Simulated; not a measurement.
A relaxed cell of Li2Se against its rivals

Atoms and cell were relaxed at zero pressure (1.4 % in volume from the start). The relaxed cell:

```
Li Se
1.0
     0.00000    3.00316    3.00316
     3.00316    0.00000    3.00316
     3.00316    3.00316    0.00000
Li Se
2 1
Direct
  0.25000 0.25000 0.25000
  0.75000 0.75000 0.75000
  0.00000 0.00000 0.00000
```

Space group Fm-3m (No. 225); conventional cell a = 6.006 Å, b = 6.006 Å, c = 6.006 Å, α = 90.00°, β = 90.00°, γ = 90.00°.

Computed with plane-wave PAW DFT: PBE, 420 eV cutoff, 8×8×8 Γ-centred mesh, fermi-dirac occupations of width 0.100 eV. Spin: none; no U, no spin-orbit coupling.

**Question.** What is its formation energy?

**Answer.** -1.269 eV an atom at 0 K against the elements' lowest computed crystals and the free molecules of gases, with no empirical correction.

**Question.** Does it lie on the convex hull?

**Answer.** Among the phases that we computed and relaxed alike, the lowest mixture with other formulas is 50 % Li + 50 % LiSe₂ (shares of atoms). The cell lies 1110 meV an atom below it, so this formula doesn't split. No lower structure of the same formula is in the table beyond the error of 20 meV, so it is stable at this level.

The start was: a database entry at a slightly scaled volume.

Caveats: differences under 20 meV an atom lie within the error of meshes and cutoff; the relaxation keeps the start's symmetry, so a distorted cell may lie lower.

Time and hardware: the run behind this (3 atoms in its input) took 7.5 s of wall time on 2 threads of AMD EPYC 9R45 (Zen 5), with a peak memory of 0.42 GiB. Command: `dft run input.yaml --threads 2 --pin off --max-ram 2560MiB --backend cpu --events-out ev --progress --plain --runs-dir out`. The host was shared, so the time is rough. The program was a development build.
